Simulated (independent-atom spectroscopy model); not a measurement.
# Y₅Pb₃: neutron scattering length density

Material: Y₅Pb₃, density 7.525 g/cm³ (from a DFT-relaxed cell). Calculated from tabulated bound coherent scattering lengths (real part) and cross sections, with absorption scaled as 1/v; nuclear scattering only.

Wavelength 4 Å.

```
Scattering length density                                : 2.85 × 10⁻⁶ Å⁻²
Critical q                                               : 0.0120 Å⁻¹
Absorption coefficient                                   : 0.0654 cm⁻¹
Incoherent coefficient                                   : 0.00323 cm⁻¹
N × coherent cross section (no crystal structure)        : 0.302 cm⁻¹
1/e length, absorption and incoherent                    : 146 mm
X-ray scattering length density at Cu Kα (rₑNΣf₁, Henke) : 51.3 × 10⁻⁶ Å⁻²
```
